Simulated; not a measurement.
Computed properties of HfRh₃

```yaml
crystal:
  lattice:
    - [3.91422, 0.00000, 0.00000]
    - [0.00000, 3.91422, 0.00000]
    - [0.00000, 0.00000, 3.91422]
  atoms:
    - { symbol: Hf, position: [0.00000, 0.00000, 0.00000] }
    - { symbol: Rh, position: [0.50000, 0.00000, 0.50000] }
    - { symbol: Rh, position: [0.00000, 0.50000, 0.50000] }
    - { symbol: Rh, position: [0.50000, 0.50000, 0.00000] }
```

Atom numbers follow the list: Hf1, Rh2, Rh3, Rh4.

Structure from Materials Project entry mp-1027 (possibly hypothetical), not relaxed further.

Spin polarisation is left out, and whether a magnetic state lies lower isn't shown here.

No spin–orbit coupling, which matters for the heavy atoms here.

Methods: DFT, r2SCAN, all-electron LAPW, scalar-relativistic; DFT, r2SCAN, PAW with the program's default frozen-core files, scalar-relativistic.

For LAPW: a Γ-centred 9×9×9 k mesh, Fermi–Dirac smearing of 0.05 eV, basis error target 1 meV/atom, no spin polarisation. PAW takes a cutoff of 500 eV at this cell (files made with PBE, cores remade for this functional). The runs share mesh, smearing and spin set-up. Values come from LAPW unless marked.

```
Pressure at this cell                                                                                                  : 0.27 GPa
Band gap                                                                                                               : none: with an odd electron count and no spin polarisation the bands can't all be full, a metal in this set-up (spin order or a larger cell could open a gap)
Density of states at the Fermi level (0.2 eV bin)                                                                      : 3.29 states/eV per cell
Löwdin charges (with 0.31 e of the cell spilling out of the atomic basis, so their sizes and signs hang on that basis) : Hf1 0.25, Rh2 0.02 e
Bader charges (from the PAW run)                                                                                       : Hf1 +1.79, Rh2 -0.60 e
Volume per atom                                                                                                        : 14.99 Å³
```

Of two timed runs behind this (inputs of 4 atoms), the shorter needed 34 s of wall time and the longer 1.9 min, on one thread (processor not recorded). The program was a development build.
